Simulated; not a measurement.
Crystal: TaSb2.

```
Ta Sb
1.0
     5.13767   -1.84888    0.00000
     5.13767    1.84888    0.00000
    -4.24569    0.00000    7.19933
Ta Sb
2 4
Direct
  0.15114 0.15114 0.18899
  0.84886 0.84886 0.81101
  0.59538 0.59538 0.88969
  0.40462 0.40462 0.11031
  0.85172 0.85172 0.46470
  0.14828 0.14828 0.53530
```

The cell is a database's computed one.

Base run:

| Item | Value |
| --- | --- |
| Program | unnamed code |
| Functional | LDA |
| Potentials or basis | built-in PAW |
| Cutoff | 420 eV (not typed: the program's choice for these potentials) |
| k mesh | 8 × 8 × 4 |
| Occupations | fermi-dirac, width 0.05 eV |
| Spin | no spin polarisation |

Its results: band gap on the k mesh none (metal or under the smearing width); pressure -5.4 GPa; largest force 0.167 eV/Å.

**Question.** The run is repeated on the same cell with these changes: functional from LDA to r2SCAN; cutoff from 420 eV (not typed: the program's choice for these potentials) to 500 eV (not typed: the program's choice for these potentials). What comes out?

**Answer.** Band gap on the k mesh none (metal or under the smearing width); pressure -0.3 GPa; largest force 0.072 eV/Å.

Caveats: the PAW data sets come from PBE, with cores solved anew for the run's functional, which leaves a small shift of forces and pressure; the density of states is complete only up to the lowest level of the last band computed.

Time and hardware: of two timed runs behind this (inputs of 6 atoms), the shorter took 72 s of wall time and the longer 2.3 min, on 2 threads of Arm Neoverse V1. Launch command: `dft run input.yaml --threads 2 --pin off --max-ram 5632MiB --backend cpu --events-out ev --progress --plain --runs-dir out`. The hosts were shared, so the times are rough. The program was a development build.
